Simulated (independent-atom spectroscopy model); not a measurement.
Photoelectron survey of TlBiTe₂

Material: TlBiTe₂, density 8.119 g/cm³ (from a cell in the Crystallography Open Database). Simulated survey. Each area is atoms × Dirac-Hartree-Slater cross section × dipole angular factor (unpolarised light) × TPP-2M mean free path, with flat transmission and tabulated elemental binding energies, so there are no chemical shifts. The TPP-2M gap parameter is set to 0, which shortens the paths if the solid is an insulator. At this photon energy non-dipole terms are ignored and TPP-2M is extrapolated. Listed are full shells bound by more than 14 eV, with kinetic energy above 150 eV and area above 1 % of the strongest (a doublet is listed only if both partners pass the cuts on binding and kinetic energy, and then whole if its stronger partner passes 1 %); Auger lines and the 2s levels of N, O and F are left out, and shallow levels are bands in real solids.

Conditions: photon energy 9251.7 eV, 54.7° between source and analyser.

```
binding energy (eV)  assignment  relative intensity
               23.8    Bi 5d5/2                 1.6
               26.9    Bi 5d3/2                 1.3
               40.4    Te 4d5/2                 1.0
               41.9    Te 4d3/2                0.76
               73.5    Tl 5p3/2                 3.0
               92.6    Bi 5p3/2                 3.4
               94.6    Tl 5p1/2                 1.8
              103.3       Te 4p                 7.9
              117.8    Tl 4f7/2                 1.2
              119.0    Bi 5p1/2                 2.1
              122.2    Tl 4f5/2                0.96
              136.0       Tl 5s                 1.8
              157.0    Bi 4f7/2                 1.5
              159.3       Bi 5s                 2.0
              162.3    Bi 4f5/2                 1.2
              169.4       Te 4s                 4.4
              385.0    Tl 4d5/2                10.6
              405.7    Tl 4d3/2                 8.2
              440.1    Bi 4d5/2                12.2
              464.0    Bi 4d3/2                 9.4
              573.0    Te 3d5/2                 6.4
              583.4    Te 3d3/2                 4.6
              609.5    Tl 4p3/2                15.6
              678.8    Bi 4p3/2                16.9
              720.5    Tl 4p1/2                 9.1
              805.2    Bi 4p1/2                 9.8
              820.8    Te 3p3/2                24.9
              846.2       Tl 4s                 7.7
              870.8    Te 3p1/2                14.4
              939.0       Bi 4s                 8.1
             1006.0       Te 3s                19.0
             2389.0    Tl 3d5/2                42.0
             2485.0    Tl 3d3/2                31.8
             2580.0    Bi 3d5/2                46.8
             2688.0    Bi 3d3/2                35.6
             2957.0    Tl 3p3/2                50.9
             3177.0    Bi 3p3/2                53.2
             3416.0    Tl 3p1/2                27.2
             3696.0    Bi 3p1/2                27.7
             3704.0       Tl 3s                19.5
             3999.0       Bi 3s                19.4
             4341.0    Te 2p3/2               100.0
             4612.0    Te 2p1/2                56.2
             4939.0       Te 2s                53.6
```

Q: How do the shares of the listed intensity compare with the atomic fractions?

A: Te: 37.7 % of the intensity, 50.0 % of the atoms; Bi: 32.5 % of the intensity, 25.0 % of the atoms; Tl: 29.8 % of the intensity, 25.0 % of the atoms. Subshell cross sections and mean free paths differ from peak to peak.
